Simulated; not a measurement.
## Trial structures of InGaAs2: starts and ends

The calculation used DFT PBE, scalar-relativistic, plane waves, PAW. Settings: cutoff 420 eV, Γ-centred meshes spaced at most about 0.3 Å⁻¹, and about 0.25 Å⁻¹ or finer for metals (2π included), Gaussian smearing. No spin polarisation in the final relaxations.

Each guess was relaxed in cell and atoms at zero pressure, within the symmetry of its start. All energies are static (0 K, no zero-point motion). Coordination counts As atoms around Ga and In (those within 1.25 times the shortest such distance or 1.15 times the sum of covalent radii, 1.27 where that leaves under three; a plus sign parts nearer from farther groups; the shortest distance is added where it exceeds 1.18 times the sum of covalent radii).

```csv
guess,made from,start group,V start (Å³/atom),end group,V end (Å³/atom),coordination at the end,gap on mesh (eV),E over the lowest end (meV/atom)
1,random cell,P6mm,23.3,?,?,?,?,?
2,random cell,P4/mmm,23.5,P4/mmm,21.7,"In 8, Ga 4",0,408
3,a Materials Project cell,R3m,26.7,R3m,26.7,"In 4, Ga 4",0,9
4,random cell,P3m1,23.4,P3m1,26.7,"In 1+1, Ga 3",0,534
5,a Materials Project cell,P-4m2,26.6,P-4m2,26.6,"In 4, Ga 4",0,0
6,random cell,P4mm,26.8,P4/mmm,22.3,"In 4, Ga 4",0,382
```

Guess 1 as it starts:

```yaml
crystal:
  lattice:
    - [4.88359, 0.00000, 0.00000]
    - [-2.44179, 4.22931, 0.00000]
    - [0.00000, 0.00000, 4.50977]
  atoms:
    - { symbol: In, position: [0.00000, 0.00000, 0.58113] }
    - { symbol: Ga, position: [0.00000, 0.00000, 0.09245] }
    - { symbol: As, position: [0.33333, 0.66667, 0.27946] }
    - { symbol: As, position: [0.66667, 0.33333, 0.27946] }
```

Question: Fill in the missing row: what does this guess relax into, and where does it rank?

Answer: It ends in space group P6mm (No. 183), with a = 4.715 Å, c = 5.794 Å, 27.9 Å³/atom and no gap. It lies 0.56 eV/atom over the lowest end, above guess 4 and so the highest of the set. Counting As atoms around Ga and In, this end has In 6 from 3.2 Å, Ga 6 from 3.0 Å and the lowest (guess 5) has In 4, Ga 4.

```
In Ga As
1.0
     4.71479    0.00000    0.00000
    -2.35739    4.08312    0.00000
     0.00000    0.00000    5.79379
In Ga As
1 1 2
Direct
  0.00000 0.00000 0.58556
  0.00000 0.00000 0.07336
  0.33333 0.66667 0.28679
  0.66667 0.33333 0.28679
```

The zero of energy is the elements' standard structures at the same level; no fitted shifts are applied.

Question: Is the lowest end bound against the elements?

Answer: Yes: its formation energy is −0.28 eV/atom. A negative formation energy is needed for stability but isn't enough: competing phases decide.

For metals, differences of a few meV/atom aren't resolved. The zero gap of P-4m2, R3m may come from the functional, which often closes small gaps. The reference form of As is held partly by dispersion forces, which this level lacks. Cells relaxed within their symmetry can be saddle points. Some types were kept out of the candidates beforehand, so the set may lack a known form.

The two lowest ends, P-4m2 and R3m, probably both keep the zinc-blende framework and differ in how In and Ga are ordered. Their small separation of 9 meV/atom fits this: both keep the directional sp³ bonds that suit four valence electrons per atom, leaving mainly the strain of fitting unequal Ga–As and In–As bonds into one lattice.

The other ends lie far higher, but neither coordination number nor volume alone ranks them. Guess 6 also has fourfold cations yet lies at 382 meV/atom, which suggests that its neighbours aren't arranged tetrahedrally. Guess 4 matches the volume of the R3m end but lies at 534 meV/atom. In the end of guess 1, As forms flat honeycomb sheets with As atoms closer to one another than to the metals, so stretched As–As contacts and weak cation–As contacts replace strong heteropolar bonds.

The energies favour tetrahedral order among these trials, but don't show whether it would persist against separation into GaAs and InAs or against the disordered alloy.

Run times: 6 of the runs behind this (PBE cell relaxation; inputs of 4 atoms) needed 4.1 to 24 min of wall time each (median 4.9 min), on one thread of Intel Xeon Platinum 8259CL (Skylake/Cascade Lake). Launch command: `dft run input.yaml --threads 1 --pin off --max-ram 2560MiB --backend cpu --events-out ev --progress --plain --runs-dir out`. The hosts were shared with other jobs. The program was a development build.
